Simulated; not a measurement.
LaSb: the effect of functional

The system is LaSb.

```xyz
2
Lattice="0.0000 3.1788 3.1788 3.1788 0.0000 3.1788 3.1788 3.1788 0.0000" Properties=species:S:1:pos:R:3 pbc="T T T"
La    0.0000    0.0000    0.0000
Sb    3.1788    3.1788    3.1788
```

The cell isn't the ideal one: volume scaled by 0.94.

Alike in all runs:

| Item | Value |
| --- | --- |
| Program | unnamed code |
| Task | single point |
| Potentials or basis | built-in PAW |
| k mesh | 7 × 7 × 7 |
| Occupations | fermi-dirac, width 0.05 eV |
| Spin | no spin polarisation |

| functional | cutoff | pressure (GPa) |
| --- | --- | --- |
| LDA | 420 eV (not typed: the program's choice for these potentials) | 1.3 |
| PBEsol | 420 eV (not typed: the program's choice for these potentials) | ? |
| r2SCAN | 500 eV (not typed: the program's choice for these potentials) | 6.4 |

Q: What does the run with functional PBEsol give?

A: Pressure 2.8 GPa.

Caveats: the PAW data sets come from PBE, with cores solved anew for the run's functional, which leaves a small shift of forces and pressure; the magnetic or orbital state may not be the lowest (some runs).

Wall time of the runs with 2 atoms in the input: LDA single point, 0.8 s; PBEsol single point, 1.1 s; r2SCAN single point, 2 s. They ran on 2 threads of Intel Xeon 6975P-C (Granite Rapids). This isn't a like-for-like benchmark. The hosts were shared with other jobs. The program was a development build.
